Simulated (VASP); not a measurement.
Input of a VASP 6.6.1 run:

INCAR

```
  PREC = Accurate
  ENCUT = 600
  EDIFF = 1E-6
  ISMEAR = 1
  SIGMA = 0.1
  LREAL = F
  LASPH = T
  NELM = 80
  ALGO = Normal
  ISIF = 3
  LWAVE = F
  LCHARG = F
  GGA = PS
  IBRION = 2
  NSW = 90
  EDIFFG = -0.01
  KPAR = 4
```

File KPOINTS:

```
regular mesh
0
Gamma
  8 8 8
```

The input POSCAR:

```
GaPt
1.0
    4.9218661800      0.0000000000      0.0000000000
    0.0000000000      4.9218661800      0.0000000000
    0.0000000000      0.0000000000      4.9218661800
Ga Pt
4 4
Direct
    0.0929779000      0.0929779000      0.0929779000
    0.4070221000      0.9070221000      0.5929779000
    0.9070221000      0.5929779000      0.4070221000
    0.5929779000      0.4070221000      0.9070221000
    0.3994335800      0.3994335800      0.3994335800
    0.1005664200      0.6005664200      0.8994335800
    0.6005664200      0.8994335800      0.1005664200
    0.8994335800      0.1005664200      0.6005664200
```

Potentials or basis: VASP PAW PBE potentials, release 64 (Ga_d, Pt).

Command:

```sh
$ cat potpaw_PBE.64/Ga_d/POTCAR potpaw_PBE.64/Pt/POTCAR > POTCAR
$ mpirun -np 4 vasp_std > vasp.out
```

Q: Predict the space group after relaxing (to 0.05 Å).

A: P2_13 (No. 198).

Q: What does it give for the band gap on the k mesh?

A: None (metal or under the smearing width).

Q: What does it give for the relaxed cell?

A: a = 4.904 Å, b = 4.904 Å, c = 4.904 Å, α = 90.00°, β = 90.00°, γ = 90.00°.

The path:
| step | energy change (eV) | largest force (eV/Å) | pressure (GPa) | volume (Å³) |
| --- | --- | --- | --- | --- |
| 1 | 0.0000 | 0.0526 | -2.28 | 119.23 |
| 2 | 0.0182 | 0.0440 | 4.10 | 115.61 |
| 3 | -0.0099 | 0.0333 | 0.00 | 117.86 |
| 4 | -0.0099 | 0.0326 | 0.04 | 117.83 |
| 5 | -0.0101 | 0.0277 | 0.02 | 117.84 |
| 6 | -0.0104 | 0.0108 | -0.04 | 117.85 |
| 7 | -0.0104 | 0.0142 | 0.03 | 117.86 |
| 8 | -0.0105 | 0.0069 | -0.09 | 117.93 |

Caveat: the PAW data sets were made with another functional, which shifts forces and pressure a little. The run has no spin-orbit coupling, so splittings on Pt are missing.

Timing: the PBEsol cell relaxation behind this (8 atoms in its input) needed 3.9 min of wall time on 4 MPI ranks of AMD EPYC 9R45 (Zen 5). The host was shared with other jobs.
